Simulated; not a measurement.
**NaTaGeO5: a short molecular-dynamics run**

A trajectory of NaTaGeO5, a database structure with 16 atoms that was not relaxed first: 30 steps of 1 fs under a Langevin thermostat at 300 K.

Method: DFT PBE, plane waves, PAW, scalar-relativistic, no spin polarisation.

**1. The starting structure**

The cell holds 16 atoms (Ge2Na2O10Ta2): a = 5.605 Å, b = 5.605 Å, c = 7.398 Å, α = 75.22°, β = 75.22°, γ = 104.99°.

As a file:

```xyz
16
Lattice="3.4127 4.4466 0.0000 3.4127 -4.4466 0.0000 3.0996 0.0000 -6.7174" Properties=species:S:1:pos:R:3 pbc="T T T"
Na    4.1876   -1.5919   -1.6793
Na    5.7374    1.5919   -5.0380
O     4.1876   -3.8952   -1.6793
O     5.7374    3.8952   -5.0380
Ge    5.7374   -1.6159   -5.0380
Ge    4.1876    1.6159   -1.6793
O     6.5576   -0.4447   -3.9901
O     4.9173   -0.4447   -6.0859
O     3.3675    0.4447   -2.7273
O     5.0078    0.4447   -0.6314
Ta    0.0000    0.0000    0.0000
Ta    1.5498    0.0000   -3.3587
O     6.8130   -2.6680   -5.9785
O     4.6619   -2.6680   -4.0976
O     3.1121    2.6680   -0.7389
O     5.2632    2.6680   -2.6198
```

**2. Dynamics**

The input, input.yaml:

```yaml
crystal:
  lattice:
    - [3.412748, 4.446597, 0.0]
    - [3.412748, -4.446597, 0.0]
    - [3.099601, 0.0, -6.717384]
  atoms:
    - { symbol: Na, position: [0.321, 0.679, 0.25] }
    - { symbol: Na, position: [0.679, 0.321, 0.75] }
    - { symbol: O, position: [0.062, 0.938, 0.25] }
    - { symbol: O, position: [0.938, 0.062, 0.75] }
    - { symbol: Ge, position: [0.3183, 0.6817, 0.75] }
    - { symbol: Ge, position: [0.6817, 0.3183, 0.25] }
    - { symbol: O, position: [0.641, 0.741, 0.594] }
    - { symbol: O, position: [0.259, 0.359, 0.906] }
    - { symbol: O, position: [0.359, 0.259, 0.406] }
    - { symbol: O, position: [0.741, 0.641, 0.094] }
    - { symbol: Ta, position: [0.0, 0.0, 0.0] }
    - { symbol: Ta, position: [0.0, 0.0, 0.5] }
    - { symbol: O, position: [0.294, 0.894, 0.89] }
    - { symbol: O, position: [0.106, 0.706, 0.61] }
    - { symbol: O, position: [0.706, 0.106, 0.11] }
    - { symbol: O, position: [0.894, 0.294, 0.39] }
kpoints:
  mp_grid: { grid: [3, 3, 2] }
magnetization:
  spin_polarized: false
scf:
  occupations: { method: gaussian, width: 0.1 }
hamiltonian:
  pseudopotentials: { kind: paw }
  xc: pbe
basis:
  ecutwfc: 420
md:
  timestep: 1.0
  n_steps: 30
  ensemble: nvt_langevin
  temperature: 300.0
  initial_velocities: maxwell_boltzmann
  seed: 947751
```

Run with:

```console
> dft run input.yaml --threads 2 --pin off --max-ram 2560MiB --backend cpu --events-out ev --progress --plain --runs-dir out
```

The program printed, shortened:

```text
Warning: md: disabling space-group detection — thermal motion breaks the input geometry's symmetry, so no spatial operation reduces the k-mesh or symmetrises the density; time reversal is kept, so that k and −k are solved as one point where they differ and the mesh holds both, and exact [...]
Warning: RAYON_NUM_THREADS=2 ignored (pool sized by the plan → 2); use --threads N
[...]
Pseudopotentials: kind: paw
Pseudopotential: Na, paw, valence charge 9, recommended cutoff 420 eV (normal), Na.paw
Pseudopotential: O, paw, valence charge 6, recommended cutoff 420 eV (normal), O.paw
Pseudopotential: Ge, paw, valence charge 14, recommended cutoff 420 eV (normal), Ge.paw
Pseudopotential: Ta, paw, valence charge 13, recommended cutoff 420 eV (normal), Ta.paw
Functional definition: PBE
[...]
Crystal: 16 atoms, lattice volume = 203.874 Å³
Basis set: ecut = 420 eV, 3997 PW (Γ), exchange–correlation on 80×80×100 points (8 copies of the dense FFT grid, shifted against one another)
Bands: 82, of which v1, the nominal top of the filled ones, is band 66 counted from 1 (65 counted from 0)
Symmetry: 1 space group operations
k-points: 10 of 18 (time reversal used)
[...]
SCF iter   1: F=—  HF=-37112.982533 eV  |F-HF|=—  |Δ(HF+E_count)|=         —  Δρ=1.67e-3  dr2=2.60e-3  ethr=1.77e-3  ⟨swp⟩=5.5  Hψ=3313  notcnv=0  defer=15
[...]
md step     0: t =     0.00 fs  T =   281.3 K  F+E_penalty+E_count = -37112.98544659 eV  E_kin = 0.581670 eV  (8 SCF iters)
[...]
md step     7: t =     7.00 fs  T =   320.9 K  F+E_penalty+E_count = -37113.04347348 eV  E_kin = 0.663716 eV  (5 SCF iters)
[...]
md step    14: t =    14.00 fs  T =   242.7 K  F+E_penalty+E_count = -37112.99833467 eV  E_kin = 0.502004 eV  (5 SCF iters)
[...]
md step    21: t =    21.00 fs  T =   193.3 K  F+E_penalty+E_count = -37112.91192093 eV  E_kin = 0.399722 eV  (5 SCF iters)
[...]
md step    28: t =    28.00 fs  T =   185.9 K  F+E_penalty+E_count = -37112.88613626 eV  E_kin = 0.384432 eV  (5 SCF iters)
md step    29: t =    29.00 fs  T =   184.5 K  F+E_penalty+E_count = -37112.86973420 eV  E_kin = 0.381614 eV  (5 SCF iters)
[...]
md step    30: t =    30.00 fs  T =   188.6 K  F+E_penalty+E_count = -37112.85272147 eV  E_kin = 0.390074 eV  (8 SCF iters)
SCF converged after 8 iterations
Free energy (F): -37112.852721 eV
[...]
E sigma→0 (E₀):  -37112.852721 eV
Fermi energy:    7.768233 eV
[...]
--- Forces (eV/Å), atoms counted from 1 ---
  atom   1  Na     0.02663934     0.17698145    -0.20433195
  atom   2  Na     0.20499023     0.16850345     0.22598750
  atom   3  O     -0.31410778    -1.08859293     0.06259227
  atom   4  O     -0.26945116     0.16734329    -0.33069314
  atom   5  Ge    -1.18867681    -0.31845235     0.83962470
  atom   6  Ge     0.81866427     0.67026367    -1.51683457
  atom   7  O     -1.31400918    -0.31419956    -0.51242372
  atom   8  O      1.76438426    -0.49939942     0.32370569
[...]
--- MD trajectory: 30 steps, t = 0.0 → 30.0 fs ---
  final state: T = 188.6 K   F+E_penalty+E_count = -37112.85272147 eV   E_kin = 0.390074 eV
```

Wall time 2.4 min (2 threads of Arm Neoverse V2, shared host); peak memory 0.62 GiB.

**3. What the atoms did**

One step in 2; energies are changes from step 0; msd is the mean square displacement from the start, the centre of mass held:

```csv
time (fs),T (K),potential energy change (meV/atom),msd O (Å²),msd Na (Å²),msd Ge (Å²),msd Ta (Å²)
0.0,281,0.0,0.000,0.000,0.000,0.000
2.0,287,-0.4,0.000,0.000,0.000,0.000
4.0,308,-1.6,0.001,0.000,0.000,0.000
6.0,318,-3.0,0.002,0.001,0.000,0.000
8.0,321,-4.1,0.003,0.002,0.001,0.000
10.0,288,-4.3,0.005,0.002,0.001,0.000
12.0,281,-2.9,0.007,0.003,0.001,0.000
14.0,243,-0.8,0.009,0.004,0.002,0.000
16.0,212,1.6,0.011,0.004,0.002,0.000
18.0,192,3.4,0.013,0.005,0.003,0.000
20.0,186,4.4,0.014,0.006,0.003,0.000
22.0,176,4.6,0.015,0.007,0.004,0.000
24.0,191,4.4,0.016,0.007,0.004,0.000
26.0,186,4.8,0.017,0.008,0.005,0.000
28.0,186,6.2,0.018,0.010,0.005,0.000
30.0,189,8.3,0.019,0.011,0.005,0.000
```

time (fs), T (K) and a bar:
```
      0.0        281 ######################
      1.0        283 ######################
      3.0        301 ##########################
      4.0        308 ###########################
      5.0        310 ############################
      7.0        321 ##############################
      8.0        321 ##############################
      9.0        304 ##########################
     10.0        288 #######################
     12.0        281 ######################
     13.0        267 ###################
     14.0        243 ##############
     16.0        212 #######
     17.0        195 ####
     18.0        192 ###
     20.0        186 ##
     21.0        193 ####
     22.0        176 
     23.0        180 #
     25.0        193 ####
     26.0        186 ##
     27.0        187 ##
     29.0        185 ##
     30.0        189 ###
```

**4. Positions and forces**

Extended XYZ, with forces in eV/Å:

```xyz
16
Lattice="3.413 4.447 0.000 3.413 -4.447 0.000 3.100 0.000 -6.717" Properties=species:S:1:pos:R:3:forces:R:3 pbc="T T T" time_fs=5.0 T=310 dE=-0.0367
Na    4.184   -1.600   -1.649   -0.030    0.246   -0.054
Na    5.731    1.581   -5.053    0.001   -0.081    0.048
O     4.201   -3.849   -1.668    0.189    0.252   -0.272
O     5.762    3.911   -5.022   -0.152   -0.842    0.137
Ge    5.750   -1.611   -5.040    0.210    0.248   -0.081
Ge    4.186    1.617   -1.662   -0.484   -1.039    0.155
O     6.567   -0.448   -3.985   -0.424   -0.698   -0.054
O     4.894   -0.465   -6.052    0.464   -0.437   -0.277
O     3.372    0.464   -2.739    0.209    0.595    0.200
O     5.026    0.434   -0.634   -0.939    0.954   -0.088
Ta   -0.004   -0.001   -0.002    0.426    0.442   -0.123
Ta    1.545   -0.004   -3.366    0.214    0.204    0.600
O     6.825   -2.651   -6.006   -0.051    1.736    0.587
O     4.669   -2.654   -4.128   -0.243    0.894    0.042
O     3.098    2.688   -0.734    0.118   -2.172   -0.598
O     5.244    2.622   -2.605    0.493   -0.301   -0.221
16
Lattice="3.413 4.447 0.000 3.413 -4.447 0.000 3.100 0.000 -6.717" Properties=species:S:1:pos:R:3:forces:R:3 pbc="T T T" time_fs=10.0 T=288 dE=-0.0685
Na    4.174   -1.603   -1.627   -0.042    0.371   -0.107
Na    5.722    1.570   -5.067    0.022   -0.037    0.097
O     4.224   -3.799   -1.661    0.106   -0.436   -0.202
O     5.789    3.917   -5.004   -0.199   -0.731   -0.047
Ge    5.764   -1.607   -5.044    0.141   -0.032    0.015
Ge    4.179    1.611   -1.649   -0.863   -1.128    0.192
O     6.573   -0.465   -3.987   -0.054   -0.252    0.232
O     4.878   -0.489   -6.026    0.069    0.171   -0.806
O     3.377    0.485   -2.746   -0.251    0.154    0.045
O     5.027    0.437   -0.641   -0.633    0.609    0.304
Ta   -0.004   -0.001   -0.001    0.660    0.625   -0.454
Ta    1.543   -0.008   -3.372    0.293    0.478    1.083
O     6.835   -2.605   -6.023    0.101    0.777    0.223
O     4.670   -2.624   -4.156   -0.477   -0.225    0.583
O     3.080    2.674   -0.736    0.181   -1.459   -0.280
O     5.232    2.567   -2.598    0.949    1.114   -0.879
16
Lattice="3.413 4.447 0.000 3.413 -4.447 0.000 3.100 0.000 -6.717" Properties=species:S:1:pos:R:3:forces:R:3 pbc="T T T" time_fs=15.0 T=224 dE=0.0075
Na    4.164   -1.600   -1.614   -0.045    0.482   -0.156
Na    5.710    1.562   -5.076    0.057   -0.019    0.133
O     4.242   -3.755   -1.653   -0.018   -1.116   -0.126
O     5.814    3.910   -4.997   -0.319   -0.496   -0.146
Ge    5.779   -1.605   -5.048   -0.308   -0.291    0.425
Ge    4.169    1.601   -1.640   -0.811   -0.641   -0.263
O     6.573   -0.486   -3.987    0.438    0.313    0.607
O     4.870   -0.512   -6.012   -0.469    0.782   -1.335
O     3.380    0.504   -2.755   -0.603   -0.270   -0.188
O     5.022    0.455   -0.649    0.061   -0.020    0.871
Ta   -0.002   -0.002    0.002    0.742    0.598   -0.860
Ta    1.544   -0.013   -3.377    0.221    0.763    1.342
O     6.842   -2.549   -6.029    0.480   -0.551   -0.413
O     4.666   -2.601   -4.169   -0.538   -0.937    0.799
O     3.055    2.633   -0.742    0.183   -0.209    0.243
O     5.228    2.539   -2.606    0.929    1.611   -0.932
16
Lattice="3.413 4.447 0.000 3.413 -4.447 0.000 3.100 0.000 -6.717" Properties=species:S:1:pos:R:3:forces:R:3 pbc="T T T" time_fs=20.0 T=186 dE=0.0701
Na    4.152   -1.591   -1.611   -0.028    0.485   -0.196
Na    5.689    1.557   -5.085    0.116    0.004    0.174
O     4.253   -3.733   -1.653   -0.165   -1.484    0.029
O     5.831    3.893   -4.999   -0.396   -0.228   -0.210
Ge    5.788   -1.601   -5.054   -1.011   -0.430    0.928
Ge    4.159    1.591   -1.632   -0.346    0.012   -0.996
O     6.576   -0.500   -3.978    0.387    0.485    0.588
O     4.859   -0.515   -6.016   -0.370    0.801   -1.282
O     3.376    0.521   -2.767   -0.559   -0.449   -0.246
O     5.020    0.469   -0.645    0.406   -0.351    1.093
Ta    0.001   -0.002    0.004    0.661    0.538   -1.157
Ta    1.546   -0.019   -3.381    0.184    0.911    1.423
O     6.858   -2.496   -6.039    0.640   -1.400   -0.783
O     4.652   -2.597   -4.164   -0.147   -0.790    0.430
O     3.036    2.596   -0.746    0.169    0.681    0.590
O     5.233    2.540   -2.628    0.457    1.216   -0.385
16
Lattice="3.413 4.447 0.000 3.413 -4.447 0.000 3.100 0.000 -6.717" Properties=species:S:1:pos:R:3:forces:R:3 pbc="T T T" time_fs=25.0 T=193 dE=0.0714
Na    4.140   -1.581   -1.614   -0.003    0.389   -0.211
Na    5.670    1.546   -5.088    0.168    0.081    0.203
O     4.260   -3.736   -1.653   -0.267   -1.454    0.120
O     5.839    3.871   -5.003   -0.375    0.021   -0.253
Ge    5.792   -1.594   -5.057   -1.391   -0.462    1.108
Ge    4.149    1.582   -1.626    0.275    0.483   -1.499
O     6.593   -0.499   -3.964   -0.416    0.146    0.099
O     4.839   -0.507   -6.039    0.514    0.268   -0.616
O     3.369    0.535   -2.781   -0.177   -0.392   -0.091
O     5.025    0.477   -0.623    0.131   -0.174    0.788
Ta    0.005    0.001    0.006    0.356    0.470   -1.191
Ta    1.547   -0.022   -3.380    0.392    0.876    1.312
O     6.887   -2.456   -6.052    0.322   -1.551   -0.659
O     4.635   -2.616   -4.158    0.390   -0.030   -0.159
O     3.024    2.575   -0.742    0.207    0.993    0.628
O     5.246    2.560   -2.656   -0.126    0.337    0.419
16
Lattice="3.413 4.447 0.000 3.413 -4.447 0.000 3.100 0.000 -6.717" Properties=species:S:1:pos:R:3:forces:R:3 pbc="T T T" time_fs=30.0 T=189 dE=0.1327
Na    4.126   -1.561   -1.612    0.027    0.177   -0.204
Na    5.658    1.531   -5.090    0.205    0.169    0.226
O     4.265   -3.758   -1.646   -0.314   -1.089    0.063
O     5.836    3.855   -5.002   -0.269    0.167   -0.331
Ge    5.789   -1.593   -5.056   -1.189   -0.318    0.840
Ge    4.139    1.574   -1.623    0.819    0.670   -1.517
O     6.605   -0.493   -3.941   -1.314   -0.314   -0.512
O     4.818   -0.495   -6.075    1.764   -0.499    0.324
O     3.358    0.548   -2.799    0.364   -0.202    0.226
O     5.028    0.475   -0.587   -0.578    0.352    0.129
Ta    0.007    0.002    0.004   -0.038    0.497   -1.045
Ta    1.549   -0.023   -3.380    0.477    0.686    1.078
O     6.924   -2.435   -6.061   -0.341   -1.240   -0.227
O     4.625   -2.633   -4.154    0.634    0.611   -0.539
O     3.022    2.575   -0.732    0.260    0.803    0.424
O     5.259    2.578   -2.681   -0.506   -0.469    1.066
```

**5. Results**

```
                             quantity                                     value
                               length                          30 steps of 1 fs
     temperature, first and last step                             281 and 189 K
             temperature, second half             mean 191 K, from 176 to 224 K
        potential energy, second half                +4 meV/atom from the start
mean square displacement, second half  O 0.015, Na 0.007, Ge 0.004, Ta 0.000 Å²
```

Against a set 300 K the second half averages 191 K with a spread of 12 K (in equilibrium 16 atoms would scatter by about 61 K, over a far longer run). The farthest move is 0.27 Å, against a mean nearest distance of 1.8 Å at the start: no atom has changed site so far. 30 fs on 16 atoms is far too short and small for converged averages. The k-mesh is coarse for this cell.
